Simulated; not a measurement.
# GaAs: elastic constants from stress and strain

```yaml
crystal:
  lattice:
    - [0.00000, 2.82685, 2.82685]
    - [2.82685, 0.00000, 2.82685]
    - [2.82685, 2.82685, 0.00000]
  atoms:
    - { symbol: Ga, position: [0.00000, 0.00000, 0.00000] }
    - { symbol: As, position: [0.75000, 0.75000, 0.75000] }
```

Atom numbers follow the list: Ga1, As2.

The cell is COD entry 9008845, as deposited and not checked against the literature; nothing was relaxed.

The calculation used DFT, LDA, all-electron LAPW, scalar-relativistic.

Settings: a Γ-centred 11×11×11 k mesh, Fermi–Dirac smearing of 0.05 eV, basis error target 0.5 meV/atom, no spin polarisation.

The unstrained cell is at -1.85 GPa. Large strains and very small stresses are left out. Each strain is applied once, with fractional coordinates held (clamped ions), and σ below is the change of stress, positive in tension. One finite strain gives stress–strain coefficients at this pressure with an error of the order of the strain times third-order constants, a few per cent for each per cent of strain.

Problem. With equal xy, yz and zx engineering shear strains of -1 %, the run gives σxy = -0.75 GPa and γxy = 2εxy = -0.0100. Which stiffness follows?

Solution. C44 (clamped ions) = σxy/γxy = 75 GPa.

Problem. With equal xy, yz and zx engineering shear strains of +1 %, the run gives σxy = 0.71 GPa and γxy = 2εxy = 0.0100. Which stiffness follows?

Solution. C44 (clamped ions) = σxy/γxy = 71 GPa.

Problem. The two estimates of C44 (clamped ions) differ. Why, and which value is best?

Solution. Finite strains add third-order terms, which change sign with the strain; interpolating the two linearly to zero strain gives 73 GPa, the better value.

Cost: 3 timed runs behind this (inputs of 2 atoms) took 41 to 47 s of wall time each, on one thread of Arm Neoverse V2 or Intel Xeon 6975P-C (Granite Rapids). Launch command: `dft run input.yaml --threads 1 --pin off --max-ram 3072MiB --backend cpu --events-out ev --progress --plain --runs-dir out`. The hosts were shared, and the program was a development build.
